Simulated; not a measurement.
## Calculated ¹⁷O NMR of the central transition for Ca3V2O8

Cell: a Materials Project structure (computed, not necessarily an observed phase).

Space group C2/m (No. 12); a = 9.7825, b = 5.5850, c = 7.1392 Å, β = 117.08°.

| site | Wyckoff | site symmetry | x | y | z |
| --- | --- | --- | --- | --- | --- |
| Ca1 | 4i | m | 0.8051 | 0.0000 | 0.4092 |
| Ca3 | 2a | 2/m | 0.0000 | 0.0000 | 0.0000 |
| V | 4i | m | 0.5940 | 0.0000 | 0.7858 |
| O6 | 8j | 1 | 0.4813 | 0.2567 | 0.6947 |
| O7 | 4i | m | 0.6782 | 0.0000 | 0.0553 |
| O8 | 4i | m | 0.2638 | 0.0000 | 0.2986 |

One atom of each set is listed; the run and its k-mesh use a cell of 13 atoms with edges of 5.63, 5.63, 7.14 Å.

The numbers come from a DFT calculation (r2SCAN, plane waves and PAW, scalar-relativistic, 500 eV cutoff, Γ-centred 5×5×4 k-points, Fermi–Dirac smearing 0.02 eV).

¹⁷O has I = 5/2 and Q = -25.58 mb (Pyykkö 2018); at 7.05 T its Larmor frequency is ν₀ = 40.7 MHz. Only the quadrupole interaction is simulated: positions count from each site's isotropic chemical shift, and J coupling is left out, as are shift anisotropy and dipolar coupling, which fast spinning averages.

Task: Simulate the second-order pattern (fast magic-angle spinning, Gaussian broadening 0.02 kHz) of site O8 (1 V at 1.75 Å; also 4 Ca at 2.47–2.88 Å).

Result: The calculation gives C_Q = 1.22 MHz and η = 0.81, so ν_Q = 0.183 MHz and the centre of gravity lies at -6.60 ppm (-0.269 kHz).

```csv
offset (kHz),height
-0.6442,0
-0.6223,1
-0.6004,7
-0.5785,9
-0.5566,15
-0.5347,19
-0.5128,20
-0.4909,21
-0.4690,22
-0.4471,24
-0.4252,25
-0.4034,27
-0.3815,30
-0.3596,34
-0.3377,63
-0.3158,100
-0.2939,87
-0.2720,87
-0.2501,85
-0.2282,64
-0.2063,54
-0.1844,48
-0.1625,44
-0.1406,40
-0.1187,37
-0.0968,35
-0.0749,33
-0.0530,31
-0.0311,30
-0.0092,21
0.0127,2
0.0346,0
```

At this cell the r2SCAN pressure is -7 GPa, so with r2SCAN the cell would shrink if it were relaxed. The entry's cell may itself be off. The largest force is 1.1 eV/Å, so the atoms aren't at the calculated equilibrium and relaxing them would move these values.

Time and hardware: a run of the calculation behind this (13 atoms in its input) took 73 s of wall time on one thread of Arm Neoverse V1. Launch command: `dft run input.yaml --threads 1 --pin off --max-ram 2560MiB --backend cpu --events-out ev --progress --plain --runs-dir out`. The host was shared, and the program was a development build.
